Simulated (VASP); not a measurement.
# Oxides under 4 functionals: optical spectrum of independent particles

VASP 6.6.1; each system has one starting cell and one k mesh. ENCUT: 460 eV.

LDA runs on LDA potentials, the others on PBE ones.

ε at zero frequency, electronic:

| System | Space group | k mesh | LDA | PBE | PBEsol | r2SCAN |
|---|---|---|---|---|---|---|
| SnO₂ | R-3m | 6 × 6 × 6 | 4.38 | 4.22 | 4.30 | 3.76 |
| BaTiO₃ | Pm-3m | 8 × 8 × 8 | 7.02 | 6.80 | 6.93 | 5.96 |
| BaZrO₃ | Pm-3m | 8 × 8 × 8 | 5.04 | 4.91 | 5.01 | 4.41 |
| HfO₂ | Fm-3m | 6 × 6 × 6 | 5.54 | 5.34 | 5.46 | 4.83 |
| KTaO₃ | Pm-3m | 8 × 8 × 8 | 5.69 | 5.45 | 5.60 | 4.86 |

LDA above PBE for every system; PBEsol above PBE for every system; r2SCAN below PBE for every system.

Refractive index at 1064 nm:

| System | Space group | k mesh | LDA | PBE | PBEsol | r2SCAN |
|---|---|---|---|---|---|---|
| SnO₂ | R-3m | 6 × 6 × 6 | 2.13 | 2.09 | 2.11 | 1.96 |
| BaTiO₃ | Pm-3m | 8 × 8 × 8 | 2.75 | 2.69 | 2.72 | 2.50 |
| BaZrO₃ | Pm-3m | 8 × 8 × 8 | 2.27 | 2.24 | 2.26 | 2.12 |
| HfO₂ | Fm-3m | 6 × 6 × 6 | 2.38 | 2.33 | 2.36 | 2.21 |
| KTaO₃ | Pm-3m | 8 × 8 × 8 | 2.44 | 2.38 | 2.42 | 2.24 |

LDA above PBE for every system; PBEsol above PBE for every system; r2SCAN below PBE for every system.

Limits: Spin-orbit coupling is left out, which matters most with heavy elements; the pull between electron and hole is left out; the onset follows the functional's gap, which semilocal functionals make too small; the meshes are coarse for spectra: peaks stand apart that denser ones merge, and ε at zero frequency can come out too high, most of all with small gaps; ε is a mean over the tensor's diagonal, which can differ by direction outside cubic crystals.

## Input for SnO₂ under PBEsol

INCAR:
```
SYSTEM = SnO2
  PREC = Accurate
  ENCUT = 460
  ISMEAR = 0
  SIGMA = 0.02
  EDIFF = 1E-7
  LASPH = .TRUE.
  KPAR = 4
  LWAVE = .TRUE.
  LCHARG = .FALSE.
  LOPTICS = .TRUE.
  ALGO = Normal
  NBANDS = 33
  NEDOS = 2000
  CSHIFT = 0.1
  GGA = PS
```

KPOINTS:
```
k-points
0
Gamma
  6 6 6
```

POSCAR:
```
SnO2
1.0
    1.6170930752      0.9336291223      4.8005925840
   -1.6170930752      0.9336291223      4.8005925840
    0.0000000000     -1.8672582446      4.8005925840
Sn O
1 2
Direct
    0.5000000000      0.5000000000      0.5000000000
    0.7628300000      0.7628300000      0.7628300000
    0.2371700000      0.2371700000      0.2371700000
```

Commands:
```
cat potpaw_PBE.64/Sn_d/POTCAR potpaw_PBE.64/O/POTCAR > POTCAR
mpirun -np 4 vasp_std > vasp.out
```

Timing: 20 timed runs behind this (inputs of 3 to 5 atoms) took 5.2 s to 3.3 min of wall time each (median 26 s), on 4 MPI ranks of various AMD EPYC and Intel Xeon processors. The hosts were shared, so the times are rough.
